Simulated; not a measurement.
CsFe2As2:

```
CELL_PARAMETERS angstrom
-1.83584 1.83584 8.00644
1.83584 -1.83584 8.00644
1.83584 1.83584 -8.00644
ATOMIC_POSITIONS crystal
Cs 0.00000 0.00000 0.00000
As 0.34437 0.34437 0.00000
As 0.65563 0.65563 0.00000
Fe 0.25000 0.75000 0.50000
Fe 0.75000 0.25000 0.50000
```

The cell is a database's computed one.

Base run:

| Item | Value |
| --- | --- |
| Program | unnamed code |
| Functional | RPBE |
| Potentials or basis | built-in PAW |
| Cutoff | 420 eV (not typed: the program's choice for these potentials) |
| k mesh | 7 × 7 × 7 |
| Occupations | fermi-dirac, width 0.05 eV |
| Spin | collinear spin, ferromagnetic start |
| Starting moments | [0.0, 0.0, 0.0, 3.0, 3.0] μB |

Its results: band gap on the k mesh none (metal or under the smearing width); pressure 2.5 GPa; net moment 2.15 μB per cell; site moments Cs -0.01; As -0.09; Fe +1.24 μB; largest force 0.313 eV/Å.

The run is repeated on the same cell with these changes: functional from RPBE to LDA. What comes out?

Band gap on the k mesh none (metal or under the smearing width); pressure -7.3 GPa; net moment 1.80 μB per cell; site moments Cs -0.01; As -0.07; Fe +1.02 μB; largest force 1.390 eV/Å.

LDA binds more tightly than RPBE, so the same cell stands under less pressure.

Caveats: spin-orbit coupling is left out, which moves the levels of the heavy elements; only a ferromagnetic start was run, and an antiferromagnetic order may lie lower in energy; the PAW data sets come from PBE, with cores solved anew for the run's functional, which leaves a small shift of forces and pressure; forces of over 1 eV/Å show positions far from the minimum, so gaps and moduli don't describe the material at rest (some runs).

Wall time of the runs with 5 atoms in the input: RPBE band structure, 40 s; LDA band structure, 54 s. They ran on 2 threads of Arm Neoverse V2. Launch command: `dft run input.yaml --threads 2 --pin off --max-ram 5632MiB --backend cpu --events-out ev --progress --plain --runs-dir out`. This isn't a like-for-like benchmark. The hosts were shared, so the times are rough. The program was a development build.
